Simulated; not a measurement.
The calculation used DFT PBE, scalar-relativistic, plane waves, PAW.

Plane waves to 420 eV, a k mesh through Γ of 6×6×6 on the computed 2-atom cell and Gaussian smearing (0.02 eV); no spin polarisation.

Structure with the computed forces (eV/Å) in the last three columns:

```xyz
2
Lattice="3.9360 0.0000 0.0000 0.0000 3.9360 0.0000 0.0000 0.0000 3.9360" Properties=species:S:1:pos:R:3:forces:R:3 pbc="T T T" pressure_GPa=1.26
Rb    0.0000    0.0000    0.0000    0.1590    0.1140    0.1110
Cl    2.1309    2.0797    2.0758   -0.1590   -0.1140   -0.1110
```

Stress tensor (GPa, compression positive):

```
1.23 0.25 0.24
0.25 1.27 0.17
0.24 0.17 1.27
```

This CsCl-type form isn't the usual stable structure of the compound.

Cost: the PBE single point behind this (2 atoms in its input) needed 10 s (wall time) on one thread (processor not recorded). The program was a development build.
